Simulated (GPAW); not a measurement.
# TiAu (P-6m2) in GPAW: equation of state

Aim: energy against volume of TiAu in PBEsol, for its equilibrium volume and stiffness.

Program: GPAW 26.7.0. These are calculated values, not measurements. Logs are shortened: lines on timing, memory, paths and dates and some standing lists are left out, and cuts for length are marked. The log counts tension as positive stress, the text compression.

### 1 The structure

It takes space group P-6m2 (No. 187, hexagonal). Conventional cell: a = 2.986 Å, b = 2.986 Å, c = 4.554 Å, α = 90.00°, β = 90.00°, γ = 120.00°. Au (site symmetry -6m2) has 6 Ti at 2.86 Å and 6 Au at 2.99 Å as nearest neighbours. Ti (site symmetry -6m2) is surrounded by 6 Au at 2.86 Å and 6 Ti at 2.99 Å.

Measurements of this composition are mostly on another form, of space group No. 51.

### 2 Equation of state, PBEsol

run.py reads:

```python
from ase import Atoms
from ase.eos import EquationOfState
from ase.io import Trajectory
from ase.units import GPa
from gpaw import GPAW, PW, setup_paths

setup_paths.insert(0, '.')

atoms = Atoms(['Au', 'Ti'],
              cell=[[2.9864759274, 0.0, 0.0],
                    [-1.4932379637, 2.5863640209, 0.0],
                    [0.0, 0.0, 4.554018]],
              scaled_positions=[[0.3333333333, 0.6666666667, 0.5],
                                [0.0, 0.0, 0.0]],
              pbc=True)

traj = Trajectory('eos.traj', 'w')
volumes, energies = [], []
for x in [0.94, 0.96, 0.98, 1.0, 1.02, 1.04, 1.06]:
    a = atoms.copy()
    a.set_cell(atoms.cell * x**(1 / 3), scale_atoms=True)
    calc = GPAW(mode=PW(600),
                xc='PBEsol',
                kpts={'size': (10, 10, 6), 'gamma': True},
                occupations={'name': 'fermi-dirac', 'width': 0.05},
                nbands=24,
                convergence={'density': 1e-05, 'energy': 1e-05},
                maxiter=150,
                txt=f'eos-{x:.2f}.txt')
    a.calc = calc
    energies.append(a.get_potential_energy(force_consistent=True))
    volumes.append(a.get_volume())
    p = -a.get_stress()[:3].mean() / GPa
    calc.write(f'eos-{x:.2f}.gpw')
    traj.write(a)
    print(f'{x:.2f} {volumes[-1]:10.4f} A^3 {energies[-1]:14.6f} eV {p:9.3f} GPa', flush=True)

v0, e0, B = EquationOfState(volumes, energies, eos='birchmurnaghan').fit()
print(f'V0 = {v0:.4f} A^3, E0 = {e0:.6f} eV, B0 = {B / GPa:.2f} GPa')
```

Potentials or basis: PAW data sets generated in the run's folder for this functional, pw.

The run is started by

```sh
$ gpaw-setup -f PBEsol Au Ti
$ OMP_NUM_THREADS=1 python run.py
```

Standard output:

```text
__  _  _
 | _ |_)|_||  |
 |__||  | ||/\| - 26.7.0

Input parameters:
  mode=PW(ecut=600.0),
  convergence={'density': 1e-05, 'energy': 1e-05},
  kpts=MonkhorstPack(size=(10, 10, 6), gamma=True),
  maxiter=150,
  nbands=24,
  occupations=Occupations(name='fermi-dirac', width=0.05),
  xc=XC(name='PBEsol')

Diagonalizing LCAO Hamiltonian
Converting LCAO to pw mode

         Au

       Ti

Atoms  # Å, Bohr magnetons
|   | symbol |         x |        y |        z |    initial magnetic moments |
|---|--------|-----------|----------|----------|-----------------------------|
| 0 |     Au | -0.000000 | 1.700939 | 2.246235 | ( 0.0000,  0.0000,  0.0000) |
| 1 |     Ti |  0.000000 | 0.000000 | 0.000000 | ( 0.0000,  0.0000,  0.0000) |

Unit cell  # Å
| periodic |         x |        y |        z |  lengths |     angles |
|----------|-----------|----------|----------|----------|------------|
|      yes |  2.946113 | 0.000000 | 0.000000 | 2.946113 |  90.000000 |
|      yes | -1.473057 | 2.551409 | 0.000000 | 2.946113 |  90.000000 |
|      yes |  0.000000 | 0.000000 | 4.492470 | 4.492470 | 120.000000 |

Number of symmetries: 12
Symmetry operations  # r_c * U_cc + t_c -> r_c
|    | kind |            matrix            |
|----|------|------------------------------|
|  0 |  σ   |  1, 1, 0,  0,-1, 0,  0, 0, 1 |
|  1 |  C2  |  1, 1, 0,  0,-1, 0,  0, 0,-1 |
|  2 |  E   |  1, 0, 0,  0, 1, 0,  0, 0, 1 |
|  3 |  σ   |  1, 0, 0,  0, 1, 0,  0, 0,-1 |
|  4 |  C3  |  0, 1, 0, -1,-1, 0,  0, 0, 1 |
|  5 |  S3  |  0, 1, 0, -1,-1, 0,  0, 0,-1 |
|  6 |  σ   |  0,-1, 0, -1, 0, 0,  0, 0, 1 |
|  7 |  C2  |  0,-1, 0, -1, 0, 0,  0, 0,-1 |
|  8 |  σ   | -1, 0, 0,  1, 1, 0,  0, 0, 1 |
|  9 |  C2  | -1, 0, 0,  1, 1, 0,  0, 0,-1 |
| 10 |  C3  | -1,-1, 0,  1, 0, 0,  0, 0, 1 |
| 11 |  S3  | -1,-1, 0,  1, 0, 0,  0, 0,-1 |

BZ-sampling:
  Number of BZ points: 600
  Number of IBZ points: 56

  Monkhorst-Pack size: [10, 10, 6]
  Monkhorst-Pack shift: [0.05, 0.05, 0.08333333333333333]

K-points  # in reciprocal-cell coordinates
|     |                                coordinates |     weight |
|-----|--------------------------------------------|------------|
|   0 | (  0.00000000,   0.00000000,   0.00000000) | 0.00166667 |
|   1 | (  0.00000000,   0.00000000,   0.16666667) | 0.00333333 |
|   2 | (  0.00000000,   0.00000000,   0.33333333) | 0.00333333 |
|   3 | (  0.00000000,   0.00000000,   0.50000000) | 0.00166667 |
|   4 | (  0.10000000,   0.00000000,   0.00000000) | 0.01000000 |
|   5 | (  0.10000000,   0.00000000,   0.16666667) | 0.02000000 |
|   6 | (  0.10000000,   0.00000000,   0.33333333) | 0.02000000 |
|   7 | (  0.10000000,   0.00000000,   0.50000000) | 0.01000000 |
|   8 | (  0.20000000,  -0.10000000,   0.00000000) | 0.01000000 |
|   9 | (  0.20000000,  -0.10000000,   0.16666667) | 0.02000000 |
| ... |                                            |            |
|  55 | (  0.50000000,   0.50000000,   0.50000000) | 0.00500000 |

Plane wave coefficients: 1140
Cutoff: 600.0 eV

Spin-components: 1 (collinear spins)
Bands:           24
Projectors:      12
Spin-degeneracy: 2
Datatype:        complex128

Parallelization:
  kpt:    1
  domain: 1
  band:   1

Density:
  Valence electrons: 23.0
  Components: 1
  Grid points: [18 18 27]
  Charge: 0.0  # |e|

Potential:
  Grid points: [18 18 27]

species:
  Au:
    name:    Gold
    Z:       79.0
    valence: 11
    core:    68
    charge:  0.0  # [|e|]
    compensation charges:
      type: gauss
      rc: 0.42  # [Å]
      lmax: 2
    cutoffs:
      filter: 2.33  # [Å]
      core: 2.81  # [Å]
    projectors
    | kind |    occ | energy [eV] | rcut [Å] |
    |------|--------|-------------|----------|
    |   6s |  1.000 |      -5.766 |    1.323 |
    |   6p |  0.000 |      -0.708 |    1.323 |
    |   5d | 10.000 |      -6.915 |    1.323 |
    |    s |        |      21.446 |    1.323 |
    |    p |        |      26.504 |    1.323 |
    |    d |        |      20.296 |    1.323 |

    Using partial waves for Au as LCAO basis

  Ti:
    name:    Titanium
    Z:       22.0
    valence: 12
    core:    10
    charge:  0.0  # [|e|]
    compensation charges:
      type: gauss
      rc: 0.38  # [Å]
      lmax: 2
    cutoffs:
      filter: 2.23  # [Å]
      core: 1.02  # [Å]
    projectors
    | kind |    occ | energy [eV] | rcut [Å] |
    |------|--------|-------------|----------|
    |   3s |  2.000 |     -62.441 |    1.270 |
    |   4s |  2.000 |      -4.477 |    1.270 |
    |   3p |  6.000 |     -38.776 |    1.058 |
    |   4p |  0.000 |      -1.449 |    1.058 |
    |   3d |  2.000 |      -4.275 |    1.058 |
    |    d |        |      22.937 |    1.058 |

    Using partial waves for Ti as LCAO basis

Reference energy: -539653.403370  # eV

eigensolver:
  PPCG
  Converge bands: occupied
  niter=2

density mixing:
  MSR1-Mixer
  Pratt-step length: 0.05
  Maximum mixing coefficient: 0.75
  Old densities: 10
  SVD Regularization: 0.005
  Good broyden scale: 1.0
  Trust region scale: 1.0
  Backstep threshold: 4.0
  History deletion threshold: 6.0
  Fourier metric: weight=20.0, sigma=0.015

occupation numbers:
  Fermi-Dirac:
    width: 0.0500  # eV

poisson solver:
  ecut: 4800.0  # eV

xc functional:
  name: PBEsol with 2 nearest neighbor stencil

convergence criteria:
- Maximum integral of absolute [dens]ity change: 1e-05 electrons / valence electron
- Maximum [total energy] change in last 3 cyles: 1e-05 eV / valence electron
- Maximum integral of absolute [eigenst]ate change: 4e-08 eV^2 / valence electron
maximum number of iterations: 150

SCF iterations
|iter     | |      energy | eigst |  dens |
|---------|-|-------------|-------|-------|
|iter:   1| |  -14.114560 | +0.01 |       |
|iter:   2| |  -12.488237 | -2.11 | -0.81 |
|iter:   3| |  -11.661923 | -2.09 | -1.04 |
|iter:   4| |  -11.371605 | -1.97 | -1.31 |
|iter:   5| |  -11.362955 | -3.85 | -2.02 |
|iter:   6| |  -11.359043 | -3.25 | -2.19 |
|iter:   7| |  -11.357967 | -4.83 | -2.55 |
|iter:   8| |  -11.357810 | -5.59 | -2.98 |
|iter:   9| |  -11.357803c| -6.24 | -3.54 |
|iter:  10| |  -11.357803c| -7.92c| -4.45 |
|iter:  11| |  -11.357803c| -7.67c| -4.82 |
|iter:  12| |  -11.357803c| -8.71c| -5.53c|

Converged in 12 steps
Energy contributions relative to reference atoms: (reference = -539653.403370)

Energy contributions:
  Kinetic:         -11.069705
  Coulomb:           8.689203
  Zero:              0.211611
  External:          0.000000
  Xc:               -9.175911
  Entropy:          -0.026002
  Spinorbit:         0.000000
  ----------------------------
  Free energy:     -11.370804
  Extrapolated:    -11.357803

dipole moment: (-7.784332, -6.353608, -14.325566)  # |e|*Ang

Fermi level: 9.607
Eigenvalues  # (at kpt = [0.000, 0.000, 0.000])
| band index |      eig [eV] | occ [0-2] |
|------------|---------------|-----------|
|          0 |       -47.104 |     2.000 |
|        ... |               |           |
|          3 |       -23.172 |     2.000 |
|          4 |         0.675 |     2.000 |
|          5 |         3.271 |     2.000 |
|          6 |         4.701 |     2.000 |
|          7 |         4.701 |     2.000 |
|          8 |         5.737 |     2.000 |
|          9 |         5.737 |     2.000 |
|         10 |         8.647 |     2.000 |
|         11 |         9.660 |     0.509 |
|         12 |        10.462 |     0.000 |
|         13 |        10.462 |     0.000 |
|         14 |        11.936 |     0.000 |
|         15 |        11.936 |     0.000 |
|         16 |        16.421 |     0.000 |
|         17 |        24.109 |     0.000 |
|         18 |        27.022 |     0.000 |
|        ... |               |           |
|         23 |        30.379 |     0.000 |

No gap
No difference between direct/indirect transitions

Stress tensor  # eV/Ang^3
|        x |        y |        z |
|----------|----------|----------|
| 0.010660 | 0.000000 | 0.000000 |
| 0.000000 | 0.010660 | 0.000000 |
| 0.000000 | 0.000000 | 0.002391 |

# Writing to eos-0.96.gpw (mode='')
```

Run time: 3.8 min. Hardware: 1 thread of Arm Neoverse V2, shared host; peak memory 0.27 GiB.

Results:

```
Equilibrium volume                        : 16.80 Å³/atom
Bulk modulus at fixed shape and positions : 149 GPa
Pressure derivative of the bulk modulus   : 5.0
```

Energy against volume, from the lowest point:
```
volume (Å³/atom)  energy (meV/atom)
          16.533               1.73
          16.884               0.00
          17.236               4.88
          17.588              15.66
          17.940              31.63
          18.291              52.15
          18.643              76.67
```

Caveat: with these Cu and Au data sets, volumes or pressures lay over 1.5 % or 2 GPa off other programs in two to four cells of ten; the cell was scaled at fixed shape and fractional positions, which overstates the stiffness of a crystal with free parameters, most of all of layers and chains. The run has no spin-orbit coupling, so splittings on Au are missing.
